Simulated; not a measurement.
# A run on ZnCdGa4S8

```yaml
crystal:
  lattice:
    - [5.510507, 0.0, 0.0]
    - [0.0, 5.510507, 0.0]
    - [0.0, 0.0, 10.4121]
  atoms:
    - { symbol: Xx, position: [0.5, 0.5, 0.5] }
    - { symbol: Cd, position: [0.0, 0.0, 0.0] }
    - { symbol: Ga, position: [0.5, 0.5, 0.0] }
    - { symbol: Ga, position: [0.0, 0.0, 0.5] }
    - { symbol: Ga, position: [0.0, 0.5, 0.253584] }
    - { symbol: Ga, position: [0.5, 0.0, 0.746416] }
    - { symbol: S, position: [0.243735, 0.755095, 0.372549] }
    - { symbol: S, position: [0.732934, 0.268823, 0.862416] }
    - { symbol: S, position: [0.756265, 0.244905, 0.372549] }
    - { symbol: S, position: [0.267066, 0.731177, 0.862416] }
    - { symbol: S, position: [0.731177, 0.732934, 0.137584] }
    - { symbol: S, position: [0.244905, 0.243735, 0.627451] }
    - { symbol: S, position: [0.268823, 0.267066, 0.137584] }
    - { symbol: S, position: [0.755095, 0.756265, 0.627451] }
kpoints:
  mp_grid: { grid: [5, 5, 3] }
scf:
  occupations: { method: fermi_dirac, width: 0.02 }
  max_iter: 50
hamiltonian:
  xc: pbe
  pseudopotentials: { kind: paw }
output:
  forces: true
  stress: true
  populations: true
  efg:
    quadrupole_moments_barn: { Zn: 0.122, Ga: 0.107, S: -0.0694 }
    contact_densities: true
```

```sh
dft run input.yaml --threads 1 --pin off --max-ram 2560MiB --backend cpu --events-out ev --progress --plain --runs-dir out
```

Question: Does this calculation finish, and if not, why?

Answer: The program refused the input. The input holds an unknown element. The program says:

```
Error: YAML parse error: error: line 7 column 17: `Xx` is not an element symbol (H … Og, case-exact)
 --> <input>:7:17
  |
5 |     - [0.0, 0.0, 10.4121]
6 |   atoms:
7 |     - { symbol: Xx, position: [0.5, 0.5, 0.5] }
  |                 ^ `Xx` is not an element symbol (H … Og, case-exact)
8 |     - { symbol: Cd, position: [0.0, 0.0, 0.0] }
9 |     - { symbol: Ga, position: [0.5, 0.5, 0.0] }
  |
```

Against a sound input the change was `crystal.atoms[0].symbol`: Zn → Xx; `scf.max_iter`: not typed → 50.

With the sound settings the run converges and gives V_zz (10²¹ V/m²) Zn 1.95 (η 0.00), Cd 2.29 (η 0.00), Ga3 -1.41 (η 0.00), Ga4 1.15 (η 0.00), Ga5 -0.84 (η 0.59), S7 -10.86 (η 0.38), among others; a site carries the number of its first atom in the input. Without spin–orbit coupling (the program notes it for Cd) the gradients can shift by some per cent, and by up to a factor of two, as the program warns.
